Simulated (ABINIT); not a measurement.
## Ti in ABINIT: the effect of target pressure

Ti:

```xyz
2
Lattice="2.9500 0.0000 0.0000 -1.4750 2.5548 0.0000 0.0000 0.0000 4.6800" Properties=species:S:1:pos:R:3 pbc="T T T"
Ti    1.4750    0.8516    3.5100
Ti    0.0000    1.7032    1.1700
```

Alike in all runs:

* Program: ABINIT 10.8.3 (patched build)
* Task: relaxation of cell and atoms
* Functional: PBE
* Potentials or basis: JTH PAW PBE v2.0
* Cutoff: 408 eV
* k mesh: 10 × 10 × 6
* Occupations: fermi-dirac, width 0.05 eV
* Spin: no spin polarisation

Each run relaxes the cell or the atoms first.

| target pressure | relaxed volume (Å³/atom) |
| --- | --- |
| 0 GPa | 17.44 |
| 5 GPa | 16.72 |
| 10 GPa | 16.12 |
| 20 GPa | 15.14 |
| 30 GPa | ? |

Task: What does the run with target pressure 30 GPa give?

Result: Relaxed volume 14.36 Å³/atom.

Worked out: In Murnaghan's law V^(-B') rises as a straight line in P. The other rows fit best with B' = 3.3, V0 = 17.44 Å³/atom and B0 = 111 GPa, which gives 14.38 Å³/atom at 30 GPa, against the run's 14.36.

Caveats: the volume moved by over 15 % (some runs).

Timing: 5 timed runs behind this (PBE cell relaxation; inputs of 2 atoms) needed 73 s to 2 min of wall time each (median 91 s), on one thread of Arm Neoverse V2. Launch command: `abinit run.abi > log 2>&1`. The hosts were shared with other jobs.
